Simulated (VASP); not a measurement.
The system is KCoF3.

```
CELL_PARAMETERS angstrom
4.07100 0.00000 0.00000
0.00000 4.07100 0.00000
0.00000 0.00000 4.07100
ATOMIC_POSITIONS crystal
K 0.00000 0.00000 0.00000
F 0.00000 0.50000 0.50000
F 0.50000 0.00000 0.50000
F 0.50000 0.50000 0.00000
Co 0.50000 0.50000 0.50000
```

Base run:

- Program: VASP 6.6.1
- Functional: PBE
- Potentials or basis: VASP PAW PBE potentials, release 64 (K_sv, F, Co)
- Cutoff: 520 eV
- k mesh: 5 × 5 × 5
- Occupations: fermi-dirac, width 0.05 eV
- Spin: collinear spin, typed start
- Starting moments: [0.0, 0.0, 0.0, 0.0, 3.0] μB
- Hubbard terms: Co d U = 3.0 eV

Its results: pressure 1.8 GPa; site moments K -0.00; F +0.07; Co +2.77 μB.

Q: The run is repeated on the same cell with these changes: moments at the start from [0.0, 0.0, 0.0, 0.0, 3.0] to [0.0, 0.0, 0.0, 0.0, 3.62]; fixed moment from none to 3.62 μB. What comes out?

A: Pressure 4.7 GPa; site moments K +0.01; F +0.12; Co +3.07 μB.

Caveats: a cell with one magnetic atom can't hold antiferromagnetic order, which such compounds often take; the total moment is fixed, so each spin has its own Fermi level (some runs).

Run time: the PBE+U single point behind this (5 atoms in its input) took 20 s on one MPI rank of Intel Xeon 6975P-C (Granite Rapids). The command was `mpirun -np 1 vasp_std > vasp.out`. The host was shared, so the time is rough.
